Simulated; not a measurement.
ZrRe$_{2}$: relaxation

Run with:

```bash
dft run input.yaml --threads 2 --pin off --max-ram 3584MiB --backend cpu --events-out ev --progress --plain --runs-dir out
```

The input file (plane waves):

```yaml
crystal:
  lattice:
    - [5.304269, 0.0, 0.0]
    - [-2.652134, 4.593632, 0.0]
    - [0.0, 0.0, 8.663673]
  atoms:
    - { symbol: Zr, position: [0.3333, 0.6667, 0.058] }
    - { symbol: Zr, position: [0.6666, 0.3333, 0.558] }
    - { symbol: Zr, position: [0.3333, 0.6667, 0.442] }
    - { symbol: Zr, position: [0.6667, 0.3334, 0.942] }
    - { symbol: Re, position: [0.833, 0.666, 0.25] }
    - { symbol: Re, position: [0.167, 0.833, 0.75] }
    - { symbol: Re, position: [0.334, 0.167, 0.25] }
    - { symbol: Re, position: [0.167, 0.334, 0.75] }
    - { symbol: Re, position: [0.833, 0.167, 0.25] }
    - { symbol: Re, position: [0.666, 0.833, 0.75] }
    - { symbol: Re, position: [0.0, 0.0, 0.0] }
    - { symbol: Re, position: [0.0, 0.0, 0.5] }
  symmetry: { tolerance: 0.0003 }
kpoints:
  mp_grid: { grid: [7, 7, 4], shift: [0, 0, 0] }
magnetization:
  spin_polarized: false
scf:
  occupations: { method: fermi_dirac }
  lower_state_search: "off"
hamiltonian:
  pseudopotentials: { kind: paw }
  xc: pbe
basis:
  ecutwfc: 420
  fft_grid_basis: typed
relax:
  max_steps: 80
  cell: { p_target: 5.0 }
output:
  forces: true
  stress: true
  eigenvalues: true
  bader: true
  populations: true
  elf: true
  write_potential: true
  volumetric_format: npy
  dos:
    e_range: [-12, 8]
    de: 0.05
    projected: { site_lists: { Re: [Re], Zr: [Zr] } }
checkpoint:
  read: saved_state
```

Origin of the cell: a database entry, scaled a little.

The smearing width isn't typed, so it takes its default of 0.1 eV.

The saved state is a converged single point of the same cell.

Steps («new basis» is an SCF on plane waves selected anew at the same cell):

```csv
step,ΔH (meV/atom),max force component (eV/Å),P (GPa),volume (Å³),SCF iterations,step was
1,0.0,1.326,0.09,211.10,6,accepted
2,56.6,1.896,24.58,194.65,6,rejected
3,-19.9,0.390,4.47,207.24,8,accepted
4,-21.0,0.043,5.15,206.73,6,accepted
5,-21.0,0.002,4.98,206.85,6,accepted
6,-20.8,0.002,4.98,206.85,8,new basis
```

The starting structure.

Space group P6_3/mmc (No. 194); the run's cell has a = 5.304 Å, b = 5.304 Å, c = 8.664 Å, α = 90.00°, β = 90.00°, γ = 120.00°. Shortest distances: Re–Re 2.65 Å, Re–Zr 3.07 Å, Zr–Zr 3.22 Å.

After:

Space group P6_3/mmc (No. 194); the run's cell has a = 5.265 Å, b = 5.265 Å, c = 8.617 Å, α = 90.00°, β = 90.00°, γ = 120.00°. Shortest distances: Re–Re 2.56 Å, Re–Zr 3.07 Å, Zr–Zr 3.22 Å.

```
CELL_PARAMETERS angstrom
5.26471 0.00000 0.00000
-2.63235 4.55937 0.00000
0.00000 0.00000 8.61744
ATOMIC_POSITIONS crystal
Zr 0.33333 0.66667 0.06170
Zr 0.66667 0.33333 0.56170
Zr 0.33333 0.66667 0.43830
Zr 0.66667 0.33333 0.93830
Re 0.82870 0.65740 0.25000
Re 0.17130 0.82870 0.75000
Re 0.34260 0.17130 0.25000
Re 0.17130 0.34260 0.75000
Re 0.82870 0.17130 0.25000
Re 0.65740 0.82870 0.75000
Re 0.00000 0.00000 0.00000
Re 0.00000 0.00000 0.50000
```

| Quantity | Value |
| --- | --- |
| Enthalpy lowered by | 20.8 meV/atom |
| Volume change | -2.01 % |
| Final pressure | 4.98 GPa |
| Relaxation steps listed | 6 |
| Gap on the mesh | none (metal) |

Caveats: no moments, though an odd count or open d shells may carry them; no spin-orbit coupling, though heavy elements are present; the relaxation held the start's symmetry, so the end may be a saddle point.

The run took 110 s on 2 threads of INTEL(R) XEON(R) PLATINUM 8581C CPU @ 2.30GHz (Emerald Rapids), on a shared host, peak memory 0.88 GiB, from a saved density.
